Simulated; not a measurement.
# Ti3Pt5: reading a single point

```xyz
16
Lattice="0.0000 5.4182 0.0000 5.4535 -2.7091 4.0674 5.4535 2.7091 -4.0674" Properties=species:S:1:pos:R:3 pbc="T T T"
Pt    8.0930    2.7091   -2.0337
Pt    2.8140    2.7091   -2.0337
Pt    2.8140    2.7091    2.0337
Pt    8.0930    2.7091    2.0337
Pt    1.1452    3.9769    0.0000
Pt    9.7618    1.4412    0.0000
Pt    6.5988    4.1503    0.0000
Pt    4.3083    1.2679    0.0000
Ti    5.4535    2.7091   -2.0337
Ti    5.4535    2.7091    2.0337
Pt    5.4535    0.0000    2.0337
Pt    5.4535    5.4182   -2.0337
Ti    1.5488    1.5713    0.0000
Ti    9.3582    3.8469    0.0000
Ti    7.0023    1.1378    0.0000
Ti    3.9047    4.2804    0.0000
```

Method: PBE, no spin polarisation; PAW, plane waves to 420 eV, 5×5×5 Γ-centred mesh, fermi-dirac occupations (width 0.1 eV), atoms fixed.

**Question.** What happens at the Fermi level?

**Answer.** It is a metal, with about 9.7 states/eV a cell as the mean within 0.25 eV of the Fermi level, mostly Ti d (59 %) and Pt d (24 %).

**Question.** Where is the largest force?

**Answer.** The largest is on Pt5 (and as large on other atoms): 3.08 eV/Å, components (0.69, 3.00, 0.00). It makes 158° with the line to a nearest neighbour, Ti13 at 2.44 Å, pointing away from it.

**Question.** What is the formation energy?

**Answer.** -0.83 eV an atom against the elements' usual phases (free molecules for gases, crystals otherwise, with no correction for O₂ or N₂), so it is bound against them; other compounds may still compete. Relaxing would lower it.

**Question.** Describe some of the short contacts.

**Answer.** Pt–Ti at 2.44 Å: least valence density 0.52 e/Å³ and ELF 0.26 there. Pt–Pt at 2.66 Å: least valence density 0.47 e/Å³ and ELF 0.31 there. Ti–Ti at 3.00 Å: least valence density 0.15 e/Å³ and ELF 0.15 there. These are pseudo-fields; inside the PAW spheres they differ from the all-electron ones.

**Question.** What does the stress say?

**Answer.** The pressure is 12.6 GPa (compression positive), so with the atoms held at these fractions the cell would first expand; the forces are large, so a full relaxation may end otherwise. The principal stresses 10.8, 11.2, 15.8 GPa differ, so its shape would change too.

Origin: a database entry at a rescaled volume. Caveats: forces this large suggest misplaced atoms in the database entry; atoms or cell far from equilibrium.

Timing: the run behind this (16 atoms in its input) took 40 s of wall time on one thread (processor not recorded). The program was a development build.
